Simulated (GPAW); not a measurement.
# Ag (Fm-3m) in GPAW: notebook

Aim: see how the results for Ag move with the level of theory and the settings. Levels: LDA, PBEsol, RPBE, revPBE. Tasks: relaxation of cell and atoms.

All numbers are computed with GPAW 26.7.0; they aren't measurements. Logs are shortened: lines on timing, memory, paths and dates and some standing lists are left out, and cuts for length are marked. The log counts tension as positive stress, the text compression.

**1. Starting point**

It takes space group Fm-3m (No. 225, cubic). The conventional cell has a = 4.085 Å, b = 4.085 Å, c = 4.085 Å, α = 90.00°, β = 90.00°, γ = 90.00°. Ag (site symmetry m-3m) has 12 Ag at 2.89 Å as nearest neighbours.

**2. Relaxation of cell and atoms, LDA**

File run.py:

```python
from ase.filters import FrechetCellFilter
from ase.io import read, write
from ase.optimize import LBFGS
from gpaw import GPAW, PW

atoms = read('Ag.xyz')

calc = GPAW(mode=PW(600),
            xc='LDA',
            kpts={'size': (11, 11, 11), 'gamma': True},
            occupations={'name': 'fermi-dirac', 'width': 0.05},
            nbands=18,
            convergence={'density': 1e-05, 'forces': 0.0001},
            maxiter=150,
            txt='gpaw.txt')
atoms.calc = calc
opt = LBFGS(FrechetCellFilter(atoms), trajectory='relax.traj', logfile='-')
done = opt.run(fmax=0.02, steps=60)
calc.write('gs.gpw')
write('result.traj', atoms)
print('Converged:', done)
print('Cell:', atoms.cell.cellpar().round(4))
print('Volume:', round(atoms.get_volume(), 4))
print(atoms.get_scaled_positions().round(5))
```

File Ag.xyz:

```xyz
1
Lattice="0.0000000000 2.0427500000 2.0427500000 2.0427500000 0.0000000000 2.0427500000 2.0427500000 2.0427500000 0.0000000000" Properties=species:S:1:pos:R:3 pbc="T T T"
Ag     0.0000000000      0.0000000000      0.0000000000
```

Potentials or basis: the program's PAW data sets (release 1.2.1) made for this functional, pw.

The run is started by

```sh
$ OMP_NUM_THREADS=1 python run.py
```

gpaw.txt:

```text
__  _  _
 | _ |_)|_||  |
 |__||  | ||/\| - 26.7.0

Input parameters:
  mode=PW(ecut=600.0),
  convergence={'density': 1e-05, 'forces': 0.0001},
  kpts=MonkhorstPack(size=(11, 11, 11), gamma=True),
  maxiter=150,
  nbands=18,
  occupations=Occupations(name='fermi-dirac', width=0.05),
  xc=XC(name='LDA')

Diagonalizing LCAO Hamiltonian
Converting LCAO to pw mode

       Ag

Atoms  # Å, Bohr magnetons
|   | symbol |        x |        y |        z |    initial magnetic moments |
|---|--------|----------|----------|----------|-----------------------------|
| 0 |     Ag | 0.000000 | 0.000000 | 0.000000 | ( 0.0000,  0.0000,  0.0000) |

Unit cell  # Å
| periodic |        x |        y |        z |  lengths |    angles |
|----------|----------|----------|----------|----------|-----------|
|      yes | 0.000000 | 2.042750 | 2.042750 | 2.888885 | 60.000000 |
|      yes | 2.042750 | 0.000000 | 2.042750 | 2.888885 | 60.000000 |
|      yes | 2.042750 | 2.042750 | 0.000000 | 2.888885 | 60.000000 |

Number of symmetries: 48
Symmetry operations  # r_c * U_cc + t_c -> r_c
|    | kind |            matrix            |
|----|------|------------------------------|
|  0 |  σ   |  1, 0, 0,  1, 0,-1,  1,-1, 0 |
|  1 |  C2  |  1, 0, 0,  1,-1, 0,  1, 0,-1 |
|  2 |  E   |  1, 0, 0,  0, 1, 0,  0, 0, 1 |
|  3 |  σ   |  1, 0, 0,  0, 0, 1,  0, 1, 0 |
|  4 |  C4  |  1, 0,-1,  1, 0, 0,  1,-1, 0 |
|  5 |  S6  |  1, 0,-1,  1,-1, 0,  1, 0, 0 |
|  6 |  σ   |  1, 0,-1,  0, 1,-1,  0, 0,-1 |
|  7 |  C3  |  1, 0,-1,  0, 0,-1,  0, 1,-1 |
|  8 |  S6  |  1,-1, 0,  1, 0, 0,  1, 0,-1 |
|  9 |  C4  |  1,-1, 0,  1, 0,-1,  1, 0, 0 |
| 10 |  C3  |  1,-1, 0,  0,-1, 1,  0,-1, 0 |
| 11 |  σ   |  1,-1, 0,  0,-1, 0,  0,-1, 1 |
| 12 |  σ   |  0, 1, 0,  1, 0, 0,  0, 0, 1 |
| 13 |  C4  |  0, 1, 0,  0, 1,-1, -1, 1, 0 |
| 14 |  C3  |  0, 1, 0,  0, 0, 1,  1, 0, 0 |
| 15 |  S6  |  0, 1, 0, -1, 1, 0,  0, 1,-1 |
| 16 |  C2  |  0, 1,-1,  1, 0,-1,  0, 0,-1 |
| 17 |  σ   |  0, 1,-1,  0, 1, 0, -1, 1, 0 |
| 18 |  S4  |  0, 1,-1,  0, 0,-1,  1, 0,-1 |
| 19 |  C4  |  0, 1,-1, -1, 1, 0,  0, 1, 0 |
| 20 |  C3  |  0, 0, 1,  1, 0, 0,  0, 1, 0 |
| 21 |  σ   |  0, 0, 1,  0, 1, 0,  1, 0, 0 |
[... 189 lines left out ...]
No gap
No difference between direct/indirect transitions

Stress tensor  # eV/Ang^3
|         x |         y |         z |
|-----------|-----------|-----------|
|  0.047133 | -0.000000 | -0.000000 |
| -0.000000 |  0.047133 |  0.000000 |
| -0.000000 |  0.000000 |  0.047133 |

Forces  # eV/Ang
|        x |       y |        z |
|----------|---------|----------|
| -0.00000 | 0.00000 | -0.00000 |  # Ag   0

Interpolating wave functions to new cell

       Ag

Atoms  # Å, Bohr magnetons
|   | symbol |         x |        y |         z |    initial magnetic moments |
|---|--------|-----------|----------|-----------|-----------------------------|
| 0 |     Ag | -0.000000 | 0.000000 | -0.000000 | ( 0.0000,  0.0000,  0.0000) |

Unit cell  # Å
| periodic |        x |         y |         z |  lengths |    angles |
|----------|----------|-----------|-----------|----------|-----------|
|      yes | 0.000000 |  2.019435 |  2.019435 | 2.855913 | 60.000000 |
|      yes | 2.019435 | -0.000000 |  2.019435 | 2.855913 | 60.000000 |
|      yes | 2.019435 |  2.019435 | -0.000000 | 2.855913 | 60.000000 |

Number of symmetries: 48
Symmetry operations  # r_c * U_cc + t_c -> r_c
|    | kind |            matrix            |
|----|------|------------------------------|
|  0 |  σ   |  1, 0, 0,  1, 0,-1,  1,-1, 0 |
|  1 |  C2  |  1, 0, 0,  1,-1, 0,  1, 0,-1 |
|  2 |  E   |  1, 0, 0,  0, 1, 0,  0, 0, 1 |
|  3 |  σ   |  1, 0, 0,  0, 0, 1,  0, 1, 0 |
|  4 |  C4  |  1, 0,-1,  1, 0, 0,  1,-1, 0 |
|  5 |  S6  |  1, 0,-1,  1,-1, 0,  1, 0, 0 |
|  6 |  σ   |  1, 0,-1,  0, 1,-1,  0, 0,-1 |
|  7 |  C3  |  1, 0,-1,  0, 0,-1,  0, 1,-1 |
|  8 |  S6  |  1,-1, 0,  1, 0, 0,  1, 0,-1 |
|  9 |  C4  |  1,-1, 0,  1, 0,-1,  1, 0, 0 |
| 10 |  C3  |  1,-1, 0,  0,-1, 1,  0,-1, 0 |
| 11 |  σ   |  1,-1, 0,  0,-1, 0,  0,-1, 1 |
| 12 |  σ   |  0, 1, 0,  1, 0, 0,  0, 0, 1 |
| 13 |  C4  |  0, 1, 0,  0, 1,-1, -1, 1, 0 |
| 14 |  C3  |  0, 1, 0,  0, 0, 1,  1, 0, 0 |
| 15 |  S6  |  0, 1, 0, -1, 1, 0,  0, 1,-1 |
| 16 |  C2  |  0, 1,-1,  1, 0,-1,  0, 0,-1 |
| 17 |  σ   |  0, 1,-1,  0, 1, 0, -1, 1, 0 |
| 18 |  S4  |  0, 1,-1,  0, 0,-1,  1, 0,-1 |
| 19 |  C4  |  0, 1,-1, -1, 1, 0,  0, 1, 0 |
| 20 |  C3  |  0, 0, 1,  1, 0, 0,  0, 1, 0 |
| 21 |  σ   |  0, 0, 1,  0, 1, 0,  1, 0, 0 |
[... 189 lines left out ...]
No gap
No difference between direct/indirect transitions

Stress tensor  # eV/Ang^3
|         x |         y |         z |
|-----------|-----------|-----------|
|  0.024380 |  0.000000 | -0.000000 |
|  0.000000 |  0.024380 | -0.000000 |
| -0.000000 | -0.000000 |  0.024380 |

Forces  # eV/Ang
|       x |        y |       z |
|---------|----------|---------|
| 0.00000 | -0.00000 | 0.00000 |  # Ag   0

Interpolating wave functions to new cell

       Ag

Atoms  # Å, Bohr magnetons
|   | symbol |        x |         y |        z |    initial magnetic moments |
|---|--------|----------|-----------|----------|-----------------------------|
| 0 |     Ag | 0.000000 | -0.000000 | 0.000000 | ( 0.0000,  0.0000,  0.0000) |

Unit cell  # Å
| periodic |         x |         y |        z |  lengths |    angles |
|----------|-----------|-----------|----------|----------|-----------|
|      yes | -0.000000 |  1.996410 | 1.996410 | 2.823350 | 60.000000 |
|      yes |  1.996410 | -0.000000 | 1.996410 | 2.823350 | 60.000000 |
|      yes |  1.996410 |  1.996410 | 0.000000 | 2.823350 | 60.000000 |

Number of symmetries: 48
Symmetry operations  # r_c * U_cc + t_c -> r_c
|    | kind |            matrix            |
|----|------|------------------------------|
|  0 |  σ   |  1, 0, 0,  1, 0,-1,  1,-1, 0 |
|  1 |  C2  |  1, 0, 0,  1,-1, 0,  1, 0,-1 |
|  2 |  E   |  1, 0, 0,  0, 1, 0,  0, 0, 1 |
|  3 |  σ   |  1, 0, 0,  0, 0, 1,  0, 1, 0 |
|  4 |  C4  |  1, 0,-1,  1, 0, 0,  1,-1, 0 |
|  5 |  S6  |  1, 0,-1,  1,-1, 0,  1, 0, 0 |
|  6 |  σ   |  1, 0,-1,  0, 1,-1,  0, 0,-1 |
|  7 |  C3  |  1, 0,-1,  0, 0,-1,  0, 1,-1 |
|  8 |  S6  |  1,-1, 0,  1, 0, 0,  1, 0,-1 |
|  9 |  C4  |  1,-1, 0,  1, 0,-1,  1, 0, 0 |
| 10 |  C3  |  1,-1, 0,  0,-1, 1,  0,-1, 0 |
| 11 |  σ   |  1,-1, 0,  0,-1, 0,  0,-1, 1 |
| 12 |  σ   |  0, 1, 0,  1, 0, 0,  0, 0, 1 |
| 13 |  C4  |  0, 1, 0,  0, 1,-1, -1, 1, 0 |
| 14 |  C3  |  0, 1, 0,  0, 0, 1,  1, 0, 0 |
| 15 |  S6  |  0, 1, 0, -1, 1, 0,  0, 1,-1 |
| 16 |  C2  |  0, 1,-1,  1, 0,-1,  0, 0,-1 |
| 17 |  σ   |  0, 1,-1,  0, 1, 0, -1, 1, 0 |
| 18 |  S4  |  0, 1,-1,  0, 0,-1,  1, 0,-1 |
| 19 |  C4  |  0, 1,-1, -1, 1, 0,  0, 1, 0 |
| 20 |  C3  |  0, 0, 1,  1, 0, 0,  0, 1, 0 |
| 21 |  σ   |  0, 0, 1,  0, 1, 0,  1, 0, 0 |
[... 189 lines left out ...]
No gap
No difference between direct/indirect transitions

Stress tensor  # eV/Ang^3
|         x |         y |         z |
|-----------|-----------|-----------|
| -0.003622 | -0.000000 | -0.000000 |
| -0.000000 | -0.003622 |  0.000000 |
| -0.000000 |  0.000000 | -0.003622 |

Forces  # eV/Ang
|       x |        y |        z |
|---------|----------|----------|
| 0.00000 | -0.00000 | -0.00000 |  # Ag   0

Interpolating wave functions to new cell

       Ag

Atoms  # Å, Bohr magnetons
|   | symbol |        x |         y |        z |    initial magnetic moments |
|---|--------|----------|-----------|----------|-----------------------------|
| 0 |     Ag | 0.000000 | -0.000000 | 0.000000 | ( 0.0000,  0.0000,  0.0000) |

Unit cell  # Å
| periodic |         x |        y |         z |  lengths |    angles |
|----------|-----------|----------|-----------|----------|-----------|
|      yes | -0.000000 | 1.999286 |  1.999286 | 2.827417 | 60.000000 |
|      yes |  1.999286 | 0.000000 |  1.999286 | 2.827417 | 60.000000 |
|      yes |  1.999286 | 1.999286 | -0.000000 | 2.827417 | 60.000000 |

Number of symmetries: 48
Symmetry operations  # r_c * U_cc + t_c -> r_c
|    | kind |            matrix            |
|----|------|------------------------------|
|  0 |  σ   |  1, 0, 0,  1, 0,-1,  1,-1, 0 |
|  1 |  C2  |  1, 0, 0,  1,-1, 0,  1, 0,-1 |
|  2 |  E   |  1, 0, 0,  0, 1, 0,  0, 0, 1 |
|  3 |  σ   |  1, 0, 0,  0, 0, 1,  0, 1, 0 |
|  4 |  C4  |  1, 0,-1,  1, 0, 0,  1,-1, 0 |
|  5 |  S6  |  1, 0,-1,  1,-1, 0,  1, 0, 0 |
|  6 |  σ   |  1, 0,-1,  0, 1,-1,  0, 0,-1 |
|  7 |  C3  |  1, 0,-1,  0, 0,-1,  0, 1,-1 |
|  8 |  S6  |  1,-1, 0,  1, 0, 0,  1, 0,-1 |
|  9 |  C4  |  1,-1, 0,  1, 0,-1,  1, 0, 0 |
| 10 |  C3  |  1,-1, 0,  0,-1, 1,  0,-1, 0 |
| 11 |  σ   |  1,-1, 0,  0,-1, 0,  0,-1, 1 |
| 12 |  σ   |  0, 1, 0,  1, 0, 0,  0, 0, 1 |
| 13 |  C4  |  0, 1, 0,  0, 1,-1, -1, 1, 0 |
| 14 |  C3  |  0, 1, 0,  0, 0, 1,  1, 0, 0 |
| 15 |  S6  |  0, 1, 0, -1, 1, 0,  0, 1,-1 |
| 16 |  C2  |  0, 1,-1,  1, 0,-1,  0, 0,-1 |
| 17 |  σ   |  0, 1,-1,  0, 1, 0, -1, 1, 0 |
| 18 |  S4  |  0, 1,-1,  0, 0,-1,  1, 0,-1 |
| 19 |  C4  |  0, 1,-1, -1, 1, 0,  0, 1, 0 |
| 20 |  C3  |  0, 0, 1,  1, 0, 0,  0, 1, 0 |
| 21 |  σ   |  0, 0, 1,  0, 1, 0,  1, 0, 0 |
[... 188 lines left out ...]
No gap
No difference between direct/indirect transitions

Stress tensor  # eV/Ang^3
|         x |         y |         z |
|-----------|-----------|-----------|
|  0.000202 | -0.000000 | -0.000000 |
| -0.000000 |  0.000202 |  0.000000 |
| -0.000000 |  0.000000 |  0.000202 |

Forces  # eV/Ang
|       x |        y |        z |
|---------|----------|----------|
| 0.00000 | -0.00000 | -0.00000 |  # Ag   0

# Writing to gs.gpw (mode='')
```

Run time: 32 s. Hardware: 1 thread of Arm Neoverse V2, shared host; peak memory 0.18 GiB.

What came out:

```
Free energy                            : -3.9472 eV
Relaxed volume                         : 15.98 Å³/atom
Relaxed cell                           : a = 2.827 Å, b = 2.827 Å, c = 2.827 Å, α = 60.00°, β = 60.00°, γ = 60.00°
Space group after relaxing (to 0.05 Å) : Fm-3m (No. 225)
Energy gained by relaxing              : 27.3 meV/atom
Ionic steps                            : 4
Pressure after relaxing                : 0.0 GPa
Band gap on the k mesh                 : none (metal or under the smearing width)
```

The path:
```csv
step,energy change (eV),largest force (eV/Å),pressure (GPa),volume (Å³)
1,0.0000,0.0000,-7.55,17.05
2,-0.0210,0.0000,-3.91,16.47
3,-0.0272,0.0000,0.58,15.91
4,-0.0273,0.0000,-0.03,15.98
```

Final structure:
```cif
data_structure
_symmetry_space_group_name_H-M 'P 1'
_symmetry_Int_Tables_number 1
_cell_length_a 2.8274
_cell_length_b 2.8274
_cell_length_c 2.8274
_cell_angle_alpha 60.000
_cell_angle_beta 60.000
_cell_angle_gamma 60.000
_cell_volume 15.98
loop_
_atom_site_label
_atom_site_type_symbol
_atom_site_fract_x
_atom_site_fract_y
_atom_site_fract_z
_atom_site_occupancy
Ag1 Ag 0.00000 0.00000 0.00000 1
```

Caveat: the real-space grid changes only in steps as the cell moves.

**3. Relaxation of cell and atoms, PBEsol**

run.py: that of step 2 with these lines changed.

```diff
@@ -2,4 +2,6 @@
 from ase.io import read, write
-from ase.optimize import LBFGS
-from gpaw import GPAW, PW
+from ase.optimize import FIRE
+from gpaw import GPAW, PW, setup_paths
+
+setup_paths.insert(0, '.')
 
@@ -8,3 +10,3 @@
 calc = GPAW(mode=PW(600),
-            xc='LDA',
+            xc='PBEsol',
             kpts={'size': (11, 11, 11), 'gamma': True},
@@ -16,4 +18,4 @@
 atoms.calc = calc
-opt = LBFGS(FrechetCellFilter(atoms), trajectory='relax.traj', logfile='-')
-done = opt.run(fmax=0.02, steps=60)
+opt = FIRE(FrechetCellFilter(atoms), trajectory='relax.traj', logfile='-')
+done = opt.run(fmax=0.02, steps=100)
 calc.write('gs.gpw')
```

Ag.xyz is that of step 2.

Potentials or basis: PAW data sets generated in the run's folder for this functional, pw.

The run is started by

```sh
$ gpaw-setup -f PBEsol Ag
$ OMP_NUM_THREADS=1 python run.py
```

gpaw.txt:

```text
__  _  _
 | _ |_)|_||  |
 |__||  | ||/\| - 26.7.0

Input parameters:
  mode=PW(ecut=600.0),
  convergence={'density': 1e-05, 'forces': 0.0001},
  kpts=MonkhorstPack(size=(11, 11, 11), gamma=True),
  maxiter=150,
  nbands=18,
  occupations=Occupations(name='fermi-dirac', width=0.05),
  xc=XC(name='PBEsol')

Diagonalizing LCAO Hamiltonian
Converting LCAO to pw mode

       Ag

Atoms  # Å, Bohr magnetons
|   | symbol |        x |        y |        z |    initial magnetic moments |
|---|--------|----------|----------|----------|-----------------------------|
| 0 |     Ag | 0.000000 | 0.000000 | 0.000000 | ( 0.0000,  0.0000,  0.0000) |

Unit cell  # Å
| periodic |        x |        y |        z |  lengths |    angles |
|----------|----------|----------|----------|----------|-----------|
|      yes | 0.000000 | 2.042750 | 2.042750 | 2.888885 | 60.000000 |
|      yes | 2.042750 | 0.000000 | 2.042750 | 2.888885 | 60.000000 |
|      yes | 2.042750 | 2.042750 | 0.000000 | 2.888885 | 60.000000 |
[... 163 lines left out ...]
SCF iterations
|iter     | |      energy | eigst |  dens |force |
|---------|-|-------------|-------|-------|------|
|iter:   1| |   -3.753543 | -0.61 |       |      |
|iter:   2| |   -3.678253 | -3.46 | -1.28 |      |
|iter:   3| |   -3.455905 | -3.11 | -1.33 |      |
|iter:   4| |   -3.452532 | -4.21 | -2.11 |      |
|iter:   5| |   -3.451479c| -4.35 | -2.39 |      |
|iter:   6| |   -3.451483c| -6.90 | -3.92 |      |
|iter:   7| |   -3.451485c| -7.24 | -4.21 |      |
|iter:   8| |   -3.451485c| -8.57c| -5.20c|      |
|iter:   9| |   -3.451485c| -8.75c| -5.57c|-24.40c|

Converged in 9 steps
Energy contributions relative to reference atoms: (reference = -144528.967577)

Energy contributions:
  Kinetic:          -3.557718
  Coulomb:           2.075846
  Zero:              0.181131
  External:          0.000000
  Xc:               -2.149505
  Entropy:          -0.002477
  Spinorbit:         0.000000
  ----------------------------
  Free energy:      -3.452723
  Extrapolated:     -3.451485
[... 26 lines left out ...]
No gap
No difference between direct/indirect transitions

Stress tensor  # eV/Ang^3
|         x |         y |         z |
|-----------|-----------|-----------|
|  0.017892 | -0.000000 | -0.000000 |
| -0.000000 |  0.017892 | -0.000000 |
| -0.000000 | -0.000000 |  0.017892 |

Forces  # eV/Ang
|       x |       y |        z |
|---------|---------|----------|
| 0.00000 | 0.00000 | -0.00000 |  # Ag   0
[... 179 lines left out ...]
SCF iterations
|iter     | |      energy | eigst |  dens |force |
|---------|-|-------------|-------|-------|------|
|iter:   1| |   -3.457822 | -2.90 |       |      |
|iter:   2| |   -3.456771 | -5.96 | -2.24 |      |
|iter:   3| |   -3.453789c| -5.16 | -2.30 |      |
|iter:   4| |   -3.453827c| -5.77 | -3.16 |      |
|iter:   5| |   -3.453857c| -5.55 | -3.44 |      |
|iter:   6| |   -3.453858c| -8.35c| -4.48 |      |
|iter:   7| |   -3.453858c| -8.53c| -4.73 |      |
|iter:   8| |   -3.453858c| -9.90c| -5.97c|      |
|iter:   9| |   -3.453858c|-10.22c| -6.35c|-24.55c|

Converged in 9 steps
Energy contributions relative to reference atoms: (reference = -144528.967577)

Energy contributions:
  Kinetic:          -3.214740
  Coulomb:           1.803314
  Zero:              0.181138
  External:          0.000000
  Xc:               -2.222399
  Entropy:          -0.002341
  Spinorbit:         0.000000
  ----------------------------
  Free energy:      -3.455029
  Extrapolated:     -3.453858
[... 26 lines left out ...]
No gap
No difference between direct/indirect transitions

Stress tensor  # eV/Ang^3
|        x |         y |         z |
|----------|-----------|-----------|
| 0.011834 |  0.000000 |  0.000000 |
| 0.000000 |  0.011834 | -0.000000 |
| 0.000000 | -0.000000 |  0.011834 |

Forces  # eV/Ang
|        x |       y |       z |
|----------|---------|---------|
| -0.00000 | 0.00000 | 0.00000 |  # Ag   0

Interpolating wave functions to new cell

       Ag

Atoms  # Å, Bohr magnetons
|   | symbol |         x |        y |         z |    initial magnetic moments |
|---|--------|-----------|----------|-----------|-----------------------------|
| 0 |     Ag | -0.000000 | 0.000000 | -0.000000 | ( 0.0000,  0.0000,  0.0000) |

Unit cell  # Å
| periodic |        x |        y |        z |  lengths |    angles |
|----------|----------|----------|----------|----------|-----------|
|      yes | 0.000000 | 2.026272 | 2.026272 | 2.865581 | 60.000000 |
|      yes | 2.026272 | 0.000000 | 2.026272 | 2.865581 | 60.000000 |
|      yes | 2.026272 | 2.026272 | 0.000000 | 2.865581 | 60.000000 |
[... 163 lines left out ...]
SCF iterations
|iter     | |      energy | eigst |  dens |force |
|---------|-|-------------|-------|-------|------|
|iter:   1| |   -3.466245 | -2.47 |       |      |
|iter:   2| |   -3.463415 | -5.54 | -2.02 |      |
|iter:   3| |   -3.455412 | -4.74 | -2.08 |      |
|iter:   4| |   -3.455517c| -5.33 | -2.94 |      |
|iter:   5| |   -3.455601c| -5.11 | -3.23 |      |
|iter:   6| |   -3.455601c| -7.91c| -4.26 |      |
|iter:   7| |   -3.455602c| -8.09c| -4.51 |      |
|iter:   8| |   -3.455602c| -9.46c| -5.75c|      |
|iter:   9| |   -3.455602c| -9.80c| -6.15c|-25.01c|

Converged in 9 steps
Energy contributions relative to reference atoms: (reference = -144528.967577)

Energy contributions:
  Kinetic:          -2.609835
  Coulomb:           1.321771
  Zero:              0.180971
  External:          0.000000
  Xc:               -2.347436
  Entropy:          -0.002143
  Spinorbit:         0.000000
  ----------------------------
  Free energy:      -3.456673
  Extrapolated:     -3.455602
[... 26 lines left out ...]
No gap
No difference between direct/indirect transitions

Stress tensor  # eV/Ang^3
|        x |        y |        z |
|----------|----------|----------|
| 0.001042 | 0.000000 | 0.000000 |
| 0.000000 | 0.001042 | 0.000000 |
| 0.000000 | 0.000000 | 0.001042 |

Forces  # eV/Ang
|       x |        y |       z |
|---------|----------|---------|
| 0.00000 | -0.00000 | 0.00000 |  # Ag   0

# Writing to gs.gpw (mode='')
```

Wall time 34 s (1 thread of Arm Neoverse V2, shared host); peak memory 0.17 GiB.

What came out:

| Quantity | Value |
| --- | --- |
| Free energy | -3.4567 eV |
| Relaxed volume | 16.64 Å³/atom |
| Relaxed cell | a = 2.866 Å, b = 2.866 Å, c = 2.866 Å, α = 60.00°, β = 60.00°, γ = 60.00° |
| Space group after relaxing (to 0.05 Å) | Fm-3m (No. 225) |
| Energy gained by relaxing | 4.1 meV/atom |
| Ionic steps | 3 |
| Pressure after relaxing | -0.2 GPa |
| Band gap on the k mesh | none (metal or under the smearing width) |

The path:
```tsv
step	energy change (eV)	largest force (eV/Å)	pressure (GPa)	volume (Å³)
1	0.0000	0.0000	-2.87	17.05
2	-0.0024	0.0000	-1.90	16.89
3	-0.0041	0.0000	-0.17	16.64
```

Final structure:
```xyz
1
Lattice="0.0000 2.0263 2.0263 2.0263 0.0000 2.0263 2.0263 2.0263 0.0000" Properties=species:S:1:pos:R:3 pbc="T T T"
Ag    0.0000    0.0000    0.0000
```

Levels at points of the mesh, in eV from the Fermi level:
| k point | band 5 | band 6 | band 7 | band 8 | band 9 | band 10 | band 11 | band 12 | band 13 | band 14 |
| --- | --- | --- | --- | --- | --- | --- | --- | --- | --- | --- |
| (0.00, 0.00, 0.00) | -5.03 | -5.03 | -5.03 | -3.93 | -3.93 | 16.06 | 19.86 | 19.86 | 19.86 | 24.35 |

Caveat: the real-space grid changes only in steps as the cell moves.

[end of part 1 of 2]
